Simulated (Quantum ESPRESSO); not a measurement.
SrNbO3, 5 atoms in the cell. It takes space group Pm-3m (No. 221, cubic). The conventional cell has a = 4.070 Å, b = 4.070 Å, c = 4.070 Å, α = 90.00°, β = 90.00°, γ = 90.00°. Nb (site symmetry m-3m) has 6 O at 2.03 Å as nearest neighbours. Sr (site symmetry m-3m) is surrounded by 12 O at 2.88 Å. O (site symmetry 4/mmm) is surrounded by 2 Nb at 2.03 Å. The cell comes from a database or a generator and needn't be the stable form of this composition.

- Program: Quantum ESPRESSO 7.5
- Task: phonons
- Functional: LDA
- Potentials or basis: GBRV 1.5 LDA
- Cutoff: 612 eV
- Density cutoff: 4898 eV
- k mesh: 7 × 7 × 7
- Occupations: methfessel-paxton, width 0.2 eV
- Spin: no spin polarisation
- Form of the LDA correlation: PZ81
- Mixing beta: 0.5
- Most SCF iterations: 120
- SCF threshold: 1e-09 Ry

Potentials or basis: GBRV 1.5 LDA.

The run is started by

```sh
$ OMP_NUM_THREADS=1 pw.x -in pw.in > pw.out
$ OMP_NUM_THREADS=1 pw.x -in relax.in > relax.out
$ OMP_NUM_THREADS=1 pw.x -in scf2.in > scf2.out
$ OMP_NUM_THREADS=1 ph.x -in ph.in > ph.out
$ OMP_NUM_THREADS=1 dynmat.x -in dynmat.in > dynmat.out
```

Hardware: 1 thread of Intel(R) Xeon(R) Processor @ 2.50GHz (Skylake/Cascade Lake) (shared host).

Q: Estimate the wall time of this run.

A: Wall time 35 min on 1 thread of Intel(R) Xeon(R) Processor @ 2.50GHz (Skylake/Cascade Lake), on a shared host, peak memory 0.25 GiB. Counts: scf iterations 63, k pools 1, bands 29, ion steps 5, k points 20, g dense 52515.
